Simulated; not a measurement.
# Deforming SnSb

```xyz
2
Lattice="2.1534 1.2433 3.5737 -2.1534 1.2433 3.5737 0.0000 -2.4865 3.5737" Properties=species:S:1:pos:R:3 pbc="T T T"
Sn    0.0000    0.0000    0.0000
Sb    0.0000    0.0000    5.3606
```

Atom numbers follow the list: Sn1, Sb2.

The cell is COD entry 9013158, as deposited and not checked against the literature; nothing was relaxed. It is an old determination, and later ones may differ.

Spin–orbit coupling is left out, though it moves levels of the heavy atoms by tenths of an eV or more.

Theory: DFT, LDA, all-electron LAPW, scalar-relativistic.

Settings: a Γ-centred 12×12×12 k mesh, Fermi–Dirac smearing of 0.05 eV, basis error target 0.5 meV/atom, no spin polarisation.

The unchanged cell is at -2.36 GPa.

In a metal, stresses and small energies carry noise from the k mesh.

x, y and z are the Cartesian axes of the cell as listed; fractional coordinates follow a strain, and an engineering shear is twice the off-diagonal strain component.

(1) One change gave: energy change under 1 meV/atom; stress change (xx, yy, zz, yz, xz, xy) 0.19, -0.17, 0.01, -0.37, -0.18, -0.07 GPa, compression positive. Which change was it?
A. equal xy, yz and zx engineering shear strains of +2 %
B. equal xy, yz and zx engineering shear strains of -2 %
C. equal xy, yz and zx engineering shear strains of +1 %
D. equal xy, yz and zx engineering shear strains of -1 %

## Answers

(1) C. For equal xy, yz and zx engineering shear strains of -2 %: energy change +2 meV/atom; stress change (xx, yy, zz, yz, xz, xy) -0.33, 0.43, 0.02, 0.77, 0.41, 0.13 GPa, compression positive. For equal xy, yz and zx engineering shear strains of -1 %: energy change under 1 meV/atom; stress change (xx, yy, zz, yz, xz, xy) -0.16, 0.19, 0.01, 0.36, 0.19, 0.05 GPa, compression positive. For equal xy, yz and zx engineering shear strains of +2 %: energy change +2 meV/atom; stress change (xx, yy, zz, yz, xz, xy) 0.39, -0.31, 0.05, -0.76, -0.38, -0.16 GPa, compression positive.

Timing: 5 timed runs behind this (inputs of 2 atoms) took 72 s to 4.9 min of wall time each (median 4.8 min), on one thread of Arm Neoverse V1 or Arm Neoverse V2. Launch command: `dft run input.yaml --threads 1 --pin off --max-ram 3072MiB --backend cpu --events-out ev --progress --plain --runs-dir out`. The hosts were shared, so the times are rough. The program was a development build.
